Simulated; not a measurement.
A plane-wave DFT run (scalar-relativistic PAW potentials unless the input names others): input and command.

```yaml
crystal:
  lattice:
    - [3.6210708618, 0.0, 0.0]
    - [0.0, 3.6210708618, 0.0]
    - [0.0, 0.0, 5.2824585185]
  atoms:
    - { symbol: Zr, position: [0.0, 0.0, 0.0] }
    - { symbol: Zr, position: [0.5, 0.5, 0.5] }
    - { symbol: O, position: [0.0, 0.3555816344, 0.1371038342] }
    - { symbol: O, position: [0.0, 0.5, 0.6927881265] }
    - { symbol: O, position: [0.5, 0.0, 0.3072118735] }
    - { symbol: O, position: [0.5, 0.0, 0.8072118735] }
kpoints:
  mp_grid: { grid: [6, 6, 4] }
hamiltonian:
  xc: pbe
  pseudopotentials: { kind: nc }
  hubbard: { sites: [{ species: Zr, l: d, u_eff: 6.0 }], double_counting: fll }
scf:
  occupations: { method: gaussian, width: 0.05 }
  convergence: { dr2_threshold: 1.0e-05 }
output:
  forces: true
  eigenvalues: true
  stress: true
```

```bash
dft run input.yaml --threads 1 --pin off --max-ram 2560MiB --backend cpu --events-out ev --progress --plain --runs-dir out
```

Abridged log:
```
Warning: scf.convergence.dr2_threshold = 1e-5 eV is looser than this run's default, which is 1e-7 eV or tighter. The error in the forces grows as the threshold's square root, so leave the key out unless less accurate forces are enough
Warning: output.stress: scf.convergence.dr2_threshold = 1e-5 eV is looser than the 6e-10 eV advised for a printed stress (1e-10 eV for each atom of the cell: 6). ...
Pseudopotentials: kind: nc
Pseudopotential: Zr, nc, valence charge 12, recommended cutoff 897.975746 eV (normal), Zr.nc.paw
Pseudopotential: O, nc, valence charge 6, recommended cutoff 1240 eV (normal), O.nc.paw
Functional definition: PBE
Crystal: 6 atoms, lattice volume = 69.264 Å³
Basis set: ecut = 1240 eV, 6891 PW (Γ), exchange–correlation on 90×90×128 points (8 copies of the dense FFT grid, shifted against one another)
Bands: 30, of which v1, the nominal top of the filled ones, is band 24 counted from 1 (23 counted from 0)
Symmetry: 2 space group operations
Space group: Pm (ITA 6), of the structure as read, at distance tolerance 4.1e-5 Å
k-points: 56 of 144 (time reversal used)
Initial density: superposition of atomic densities (chi_scale 0.1, normalization cell, long waves of neutral atoms under a Hubbard term (reshape's long-wave potential 0.02 eV rms, cloud 2.41 Å wide))
Initial wavefunctions: pseudopotential atomic-orbital guess
Functional: x = pbe(κ = 0.804, μ = 0.21951497), c = pbe(β = 0.06672455)
SCF iter   1: F=—  HF=-4607.831220 eV  |F-HF|=—  |Δ(HF+E_count)|=         —  Δρ=1.12e-1  dr2=7.76e0  ethr=3.10e-3  ⟨swp⟩=7.3  Hψ=8887  notcnv=0
SCF iter   2: F=—  HF=-4605.942780 eV  |F-HF|=—  |Δ(HF+E_count)|=    1.89e0  Δρ=4.66e-2  dr2=1.02e0  ethr=3.10e-3  ⟨swp⟩=3.0  Hψ=3866  notcnv=0  defer=77
SCF iter   3: F=—  HF=-4605.837952 eV  |F-HF|=—  |Δ(HF+E_count)|=   1.05e-1  Δρ=1.80e-2  dr2=2.28e-1  ethr=2.13e-3  ⟨swp⟩=3.2  Hψ=3066  notcnv=0  defer=76
SCF iter   4: F=—  HF=-4605.844748 eV  |F-HF|=—  |Δ(HF+E_count)|=   6.80e-3  Δρ=5.87e-3  dr2=1.93e-2  ethr=4.75e-4  ⟨swp⟩=3.6  Hψ=3083  notcnv=0  defer=78
SCF iter   5: F=—  HF=-4605.850749 eV  |F-HF|=—  |Δ(HF+E_count)|=   6.00e-3  Δρ=3.33e-3  dr2=6.53e-3  ethr=4.03e-5  ⟨swp⟩=2.2  Hψ=3263  notcnv=0  defer=85
SCF iter   6: F=—  HF=-4605.851319 eV  |F-HF|=—  |Δ(HF+E_count)|=   5.69e-4  Δρ=7.46e-4  dr2=3.17e-4  ethr=1.36e-5  ⟨swp⟩=2.0  Hψ=2461  notcnv=0  defer=85
SCF iter   7: F=—  HF=-4605.851783 eV  |F-HF|=—  |Δ(HF+E_count)|=   4.64e-4  Δρ=4.77e-4  dr2=1.17e-4  ethr=6.60e-7  ⟨swp⟩=2.0  Hψ=2802  notcnv=0  defer=85
SCF iter   8: F=-4605.851787 eV  HF=-4605.851787 eV  |F-HF|=4.41e-7  |Δ(HF+E_count)|=   4.00e-6  Δρ=1.33e-4  dr2=9.01e-6  ethr=2.08e-8  ⟨swp⟩=14.4  Hψ=12014  notcnv=0
SCF 1 converged in 8 iterations: F = -4605.851787 eV  dr2 = 9.01e-6
SCF converged after 8 iterations
Free energy (F): -4605.851787 eV
Harris-Foulkes:  -4605.851787 eV  (|F-HF|=4.41e-7)
Internal energy: -4605.851787 eV  (E = F + TS)
E sigma→0 (E₀):  -4605.851787 eV
Fermi energy:    13.957703 eV
--- Forces (eV/Å), atoms counted from 1 ---
  atom   1  Zr     0.00000000   -23.67215158   -13.44485319
  atom   2  Zr     0.00000000    -0.24525585     2.63039369
  atom   3  O      0.00000000    26.64635812    14.86459555
  atom   4  O      0.00000000    -0.39421092    -2.59616915
  atom   5  O      0.00000000    -2.20427427     0.02961025
  atom   6  O      0.00000000    -0.13089349    -1.48411215
--- Stress (GPa, compression-positive) ---
       18.975755       0.000000       0.000000
        0.000000      79.521695      37.506440
        0.000000      37.506440      37.370334
  P = ⅓ Tr σ = 45.2893 GPa (452.893 kbar)
Occupation matrices written to <dir>
```

Apart from outputs and empty bands, the input differs from a reference run on usual settings in hamiltonian.pseudopotentials: not typed → {"kind": "nc"}; scf.convergence.dr2_threshold: not typed → 1e-05; hamiltonian.hubbard: not typed → {"sites": [{"species": "Zr", "l": "d", "u_eff": 6.0}], "double_counting": "fll"}; basis.ecutwfc: 420 → not typed. The reference, at the same geometry (not necessarily relaxed), gave pressure 37.92 GPa, largest force 29.449 eV/Å, gap on the mesh 3.63 eV. This run converged in 8 SCF iterations (reference: 9) with a total energy on another zero, pressure 45.29 GPa, largest force 30.512 eV/Å, gap on the mesh 4.65 eV. Its SCF threshold is looser than usual. The Hamiltonian differs as well, so the change in the result can't be put down to that alone.

It took 53 s on 1 thread of Arm Neoverse V1, with other jobs on the host, peak memory 0.92 GiB.